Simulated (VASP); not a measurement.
Set up this calculation in VASP 6.6.1, as the native input.

| Quantity | Value |
| --- | --- |
| Task | relaxation of cell and atoms |
| Functional | PBEsol |
| Potentials or basis | VASP PAW PBE potentials, release 64 (Ga_d, As) |
| Cutoff | 600 eV |
| k mesh | 12 × 12 × 6 |
| Occupations | gaussian, width 0.1 eV |
| Spin | no spin polarisation |
| Further INCAR settings | ALGO = Normal; EDIFF = 1e-07; IBRION = 2; EDIFFG = -0.005; NSW = 90; ISIF = 3 |

The structure of GaAs lies in POSCAR:

```
GaAs
1.0
    3.9935904400      0.0000000000      0.0000000000
   -1.9967952200      3.4585507800      0.0000000000
    0.0000000000      0.0000000000      6.5861091900
Ga As
2 2
Direct
    0.3333333300      0.6666666700      0.9999841000
    0.6666666700      0.3333333300      0.4999841000
    0.3333333300      0.6666666700      0.3740159000
    0.6666666700      0.3333333300      0.8740159000
```

Measurements of this composition are mostly on another form, of space group No. 216.

The input as run:

INCAR

```
SYSTEM = GaAs
PREC = Accurate
ENCUT = 600
EDIFF = 1E-7
ISMEAR = 0
SIGMA = 0.1
LREAL = .FALSE.
LASPH = .TRUE.
NELM = 100
ALGO = Normal
ISIF = 3
LWAVE = .FALSE.
LCHARG = .FALSE.
GGA = PS
IBRION = 2
NSW = 90
EDIFFG = -0.005
```

KPOINTS

```
regular mesh
0
G
  12 12 6
  0 0 0
```

Potentials or basis: VASP PAW PBE potentials, release 64 (Ga_d, As).

The run is started by

```sh
$ cat potpaw_PBE.64/Ga_d/POTCAR potpaw_PBE.64/As/POTCAR > POTCAR
$ mpirun -np 1 vasp_std > vasp.out
```

Results of the run:

* Relaxed volume: 22.69 Å³/atom
* Relaxed cell: a = 3.991 Å, b = 3.991 Å, c = 6.580 Å, α = 90.00°, β = 90.00°, γ = 120.00°
* Space group after relaxing (to 0.05 Å): P6_3mc (No. 186)
* Energy gained by relaxing: 0.0 meV/atom
* Ionic steps: 3
* Pressure after relaxing: 0.0 GPa
* Band gap on the k mesh: 0.43 eV, direct

Caveat: the PAW data sets were made with another functional, which shifts forces and pressure a little.

Wall time 2.3 min on 1 thread of Intel(R) Xeon(R) 6975P-C (Granite Rapids), on a shared host, peak memory 0.34 GiB.
